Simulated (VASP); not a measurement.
Crystal: LaN.

```
La N
1.0
     4.45848    0.00000    0.00000
     0.00000    4.45848    0.00000
     0.00000    0.00000    3.75611
La N
2 2
Cartesian
  0.0000 2.2292 2.7739
  2.2292 0.0000 0.9822
  0.0000 0.0000 0.0000
  2.2292 2.2292 0.0000
```

The cell comes from a database or a generator and needn't be the stable form of this composition.

- Program: VASP 6.6.1
- Task: relaxation of cell and atoms
- Functional: LDA
- Potentials or basis: VASP PAW LDA potentials, release 64 (La, N)
- Cutoff: 600 eV
- k mesh: 6 × 6 × 6
- Occupations: gaussian, width 0.02 eV
- Spin: no spin polarisation

At the start: pressure -6.7 GPa; volume 18.67 Å³/atom.

Task: How do energy, volume and symmetry change on relaxing?

Result: Over 10 steps the energy falls by 37.0 meV/atom and the volume is 16.76 Å³/atom (-10.2 %); space group P4/nmm (No. 129, to 0.05 Å).

Step by step:
| step | energy change (eV) | largest force (eV/Å) | pressure (GPa) | volume (Å³) |
| --- | --- | --- | --- | --- |
| 1 | 0.0000 | 0.2361 | -6.72 | 74.66 |
| 2 | 0.0346 | 1.4810 | 8.99 | 66.51 |
| 3 | -0.0899 | 0.4840 | -0.37 | 70.76 |
| 4 | -0.1098 | 0.3551 | -0.35 | 70.00 |
| 5 | -0.1384 | 0.0361 | -0.01 | 67.73 |
| 6 | -0.1475 | 0.0045 | -0.22 | 67.29 |
| 7 | -0.1476 | 0.0088 | -0.24 | 67.25 |
| 8 | -0.1475 | 0.0614 | 0.44 | 66.86 |
| 9 | -0.1477 | 0.0295 | 0.03 | 67.09 |
| 10 | -0.1478 | 0.0088 | -0.03 | 67.03 |

Final structure:
```yaml
crystal:
  lattice:
    - [4.34967, 0.00000, 0.00000]
    - [0.00000, 4.34967, 0.00000]
    - [0.00000, 0.00000, 3.54313]
  atoms:
    - { symbol: La, position: [0.00000, 0.50000, 0.71425] }
    - { symbol: La, position: [0.50000, 0.00000, 0.28575] }
    - { symbol: N, position: [0.00000, 0.00000, 0.00000] }
    - { symbol: N, position: [0.50000, 0.50000, 0.00000] }
```

Time and hardware: the LDA cell relaxation behind this (4 atoms in its input) took 6.8 min on 2 MPI ranks of AMD EPYC 7R43 (Zen 3). Command: `mpirun -np 2 vasp_std > vasp.out`. The host was shared with other jobs.
